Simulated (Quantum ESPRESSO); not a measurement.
# BAs (P1) in Quantum ESPRESSO: notebook, part 2 of 2

Quantum ESPRESSO 7.5. The steps go on from the part before.

## 3. Single point, vdW-DF2

pw.in reads:

```
&CONTROL
  calculation = 'scf'
  prefix = 'pwscf'
  outdir = './tmp'
  pseudo_dir = './pseudo'
  tprnfor = .true.
  tstress = .true.
  disk_io = 'nowf'
/
&SYSTEM
  ibrav = 0
  nat = 2
  ntyp = 2
  ecutwfc = 36
  ecutrho = 288
  nbnd = 9
  input_dft = 'vdw-df2'
  occupations = 'smearing'
  smearing = 'gaussian'
  degauss = 0.01469973
/
&ELECTRONS
  conv_thr = 4d-10
  electron_maxstep = 120
  mixing_beta = 0.5
/
ATOMIC_SPECIES
B     10.8100 b_pbe_v1.4.uspp.F.UPF
As    74.9216 as_pbe_v1.uspp.F.UPF
CELL_PARAMETERS angstrom
   0.1101138900    2.4164211600    2.5149654300
   2.2863706500    0.0913426500    2.5337366700
   2.2675759600    2.4163977200    0.1101373300
ATOMIC_POSITIONS crystal
B      0.0160052000    0.9842812400    0.9812107100
As     0.7339948000    0.7657187600    0.7687892900
K_POINTS automatic
15 15 15 0 0 0
```

Potentials or basis: GBRV 1.5 PBE.

On the command line:

```sh
> OMP_NUM_THREADS=1 pw.x -in pw.in > pw.out
```

pw.out:

```text
This program is part of the open-source Quantum ESPRESSO suite
     for quantum simulation of materials; please cite
         "P. Giannozzi et al., J. Phys.:Condens. Matter 21 395502 (2009);
         "P. Giannozzi et al., J. Phys.:Condens. Matter 29 465901 (2017);
         "P. Giannozzi et al., J. Chem. Phys. 152 154105 (2020);
     in publications or presentations arising from this work. More details at

     IMPORTANT: XC functional enforced from input :
     Exchange-correlation= VDW-DF2
                           (   1   4  13   0   2   0   0)
     Any further DFT definition will be discarded
     Please, verify this is what you really want

     G-vector sticks info
     --------------------
     sticks:   dense  smooth     PW     G-vecs:    dense   smooth      PW
     Sum         803     403    145                14477     5113    1091

     Using Slab Decomposition

     bravais-lattice index     =            0
     lattice parameter (alat)  =       6.5941  a.u.
     unit-cell volume          =     175.2918 (a.u.)^3
     number of atoms/cell      =            2
     number of atomic types    =            2
     number of electrons       =         8.00
     number of Kohn-Sham states=            9
     kinetic-energy cutoff     =      36.0000  Ry
     charge density cutoff     =     288.0000  Ry
     scf convergence threshold =      4.0E-10
     mixing beta               =       0.5000
     number of iterations used =            8  plain     mixing
     Exchange-correlation= VDW-DF2
                           (   1   4  13   0   2   0   0)

     celldm(1)=   6.594106  celldm(2)=   0.000000  celldm(3)=   0.000000
     celldm(4)=   0.000000  celldm(5)=   0.000000  celldm(6)=   0.000000

     crystal axes: (cart. coord. in units of alat)
               a(1) = (   0.031556   0.692493   0.720734 )
               a(2) = (   0.655224   0.026177   0.726113 )
               a(3) = (   0.649837   0.692487   0.031563 )

[... 54 lines left out ...]
     %%%%%%%%%%%%%%%%%%%%%%%%%%%%%%%%%%%%%%%%%%%%%%%%%%%%%%%%%%%%%%%%%%%%%%%%
     %                                                                      %
     % You are using vdW-DF, which was implemented by the Thonhauser group. %
     % Please cite the following two papers that made this development      %
     % possible and the two reviews that describe the various versions:     %
     %                                                                      %
     %   T. Thonhauser et al., PRL 115, 136402 (2015).                      %
     %   T. Thonhauser et al., PRB 76, 125112 (2007).                       %
     %   K. Berland et al., Rep. Prog. Phys. 78, 066501 (2015).             %
     %   D.C. Langreth et al., J. Phys.: Condens. Matter 21, 084203 (2009). %
     %                                                                      %
     % If you are calculating stress with vdW-DF, please also cite:         %
     %                                                                      %
     %   R. Sabatini et al., J. Phys.: Condens. Matter 24, 424209 (2012).   %
     %                                                                      %
     %%%%%%%%%%%%%%%%%%%%%%%%%%%%%%%%%%%%%%%%%%%%%%%%%%%%%%%%%%%%%%%%%%%%%%%%

     %%%%%%%%%%%%%%%%%%%%%%%%%%%%%%%%%%%%%%%%%%%%%%%%%%%%%%%%%%%%%%%%%%%%%%%%
     %                                                                      %
     %  vdW-DF NEWS:                                                        %
     %                                                                      %
     %  * vdW-DF3 is now available. DOI: 10.1021/acs.jctc.0c00471           %
     %    use with input_dft = 'vdW-DF3-opt1' or 'vdW-DF3-opt2'             %
     %                                                                      %
     %  * Unscreened and range-separated hybrid vdW-DF-cx functionals       %
     %    DOI: 10.1063/1.4986522 and 10.1088/1361-648X/ac2ad2               %
     %    use with input_dft = 'vdW-DF-cx0'    and 'vdW-DF-ahcx'            %
     %  * Unscreened and range-separated hybrid vdW-DF2-b86r functionals    %
     %    DOI: 10.1063/1.4986522 and DOI: 10.1103/PhysRevX.12.041003        %
     %    use with input_dft = 'vdW-DF2-br0' and 'vdW-DF2-ahbr'             %
     %                                                                      %
     %%%%%%%%%%%%%%%%%%%%%%%%%%%%%%%%%%%%%%%%%%%%%%%%%%%%%%%%%%%%%%%%%%%%%%%%

     Starting wfcs are    8 randomized atomic wfcs +    1 random wfcs

     Self-consistent Calculation

     iteration #  1     ecut=    36.00 Ry     beta= 0.50
     Davidson diagonalization with overlap
     ethr =  1.00E-02,  avg # of iterations =  5.3

     total energy              =     -47.41438368 Ry
     estimated scf accuracy    <       0.19790477 Ry
[... 50 lines left out ...]
     iteration #  9     ecut=    36.00 Ry     beta= 0.50
     Davidson diagonalization with overlap
     ethr =  2.63E-11,  avg # of iterations =  2.8

     End of self-consistent calculation

     Number of k-points >= 100: set verbosity='high' to print the bands.

     the Fermi energy is     9.7901 ev

!    total energy              =     -47.45057495 Ry
     estimated scf accuracy    <          2.3E-11 Ry
     smearing contrib. (-TS)   =      -0.00013415 Ry
     internal energy E=F+TS    =     -47.45044081 Ry

     The total energy is F=E-TS. E is the sum of the following terms:
     one-electron contribution =       7.11307472 Ry
     hartree contribution      =       1.25871598 Ry
     xc contribution           =     -35.54040238 Ry
     ewald contribution        =     -20.28182914 Ry

     convergence has been achieved in   9 iterations

     Forces acting on atoms (cartesian axes, Ry/au):

     atom    1 type  1   force =     0.09321069   -0.01372548   -0.01795324
     atom    2 type  2   force =    -0.09321069    0.01372548    0.01795324

     Total force =     0.135639     Total SCF correction =     0.000000

     Computing stress (Cartesian axis) and pressure

          total   stress  (Ry/bohr**3)                   (kbar)     P=      210.42
   0.00199990  -0.00065042  -0.00074453          294.19      -95.68     -109.52
  -0.00065042   0.00150795   0.00024082          -95.68      221.83       35.43
  -0.00074453   0.00024082   0.00078335         -109.52       35.43      115.23

=------------------------------------------------------------------------------=
   JOB DONE.
=------------------------------------------------------------------------------=
```

It took 3 min on 1 thread of Intel Xeon Platinum 8488C (Sapphire Rapids), shared host; peak memory 0.25 GiB.

The run converged, but some of its settings lie outside the range that counts as converged (typed here: ecut_scale = 0.8; k = 15 × 15 × 15), so its numbers aren't taken as properties of the crystal.

Results:

| Item | Value |
| --- | --- |
| Free energy | -645.5980 eV |
| Pressure | 21.0 GPa |
| Largest force | 2.466 eV/Å |
| Band gap on the k mesh | none (metal or under the smearing width) |

Caveat: the potentials were made for another functional, which shifts forces and pressure.
